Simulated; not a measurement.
The system is RbIO3.

```
I Rb O
1.0
     3.18773    1.84044    2.62211
    -3.18773    1.84044    2.62211
     0.00000   -3.68087    2.62211
I Rb O
1 1 3
Direct
  0.00105 0.00105 0.00105
  0.51564 0.51564 0.51564
  0.60194 0.03653 0.03653
  0.03653 0.03653 0.60194
  0.03653 0.60194 0.03653
```

The cell comes from a database or a generator and needn't be the stable form of this composition.

- Program: an electronic-structure code
- Task: single point
- Functional: PBE
- Potentials or basis: built-in PAW
- Cutoff: 420 eV (not typed: the program's choice for these potentials)
- k mesh: 6 × 6 × 6
- Occupations: fermi-dirac, width 0.05 eV
- Spin: no spin polarisation

On this cell: pressure 4.0 GPa; largest force 0.893 eV/Å; band gap on the k mesh 2.84 eV, direct.

The same run follows on a disturbed copy (atoms moved at random, drawn with an rms of 0.05 Å):

```xyz
5
Lattice="3.1877 1.8404 2.6221 -3.1877 1.8404 2.6221 0.0000 -3.6809 2.6221" Properties=species:S:1:pos:R:3 pbc="T T T"
I     0.0083    0.0283   -0.0065
Rb    0.0037   -0.0325    4.0938
O     1.7945    1.0620    1.7470
O    -0.0066   -2.0587    1.7789
O    -1.7801    1.0052    1.7603
```

**Question.** What does the disturbed cell give?

**Answer.** The energy moves by +1.8 meV/atom; pressure 2.9 GPa; largest force 1.376 eV/Å; band gap on the k mesh 2.59 eV, direct.

Forces in eV/Å, atoms in the order of the input:
```
I    0.177 -1.203  0.644
Rb   0.007  0.085 -0.092
O   -0.141 -0.081 -0.058
O    0.102  0.945 -0.565
O   -0.145  0.254  0.070
```

Stress tensor (GPa, compression positive):
```
 1.70  0.75  0.29
 0.75  4.17 -1.68
 0.29 -1.68  2.89
```

Caveats: spin-orbit coupling is left out, which moves the levels of the heavy elements.

A k mesh can miss the band edges.

Of two timed runs behind this (PBE single point; inputs of 5 atoms), the shorter took 4.7 s of wall time and the longer 15 s, on 2 threads of Arm Neoverse V1. Launch command: `dft run input.yaml --threads 2 --pin off --max-ram 5120MiB --backend cpu --events-out ev --progress --plain --runs-dir out`. The hosts were shared, and the program was a development build.
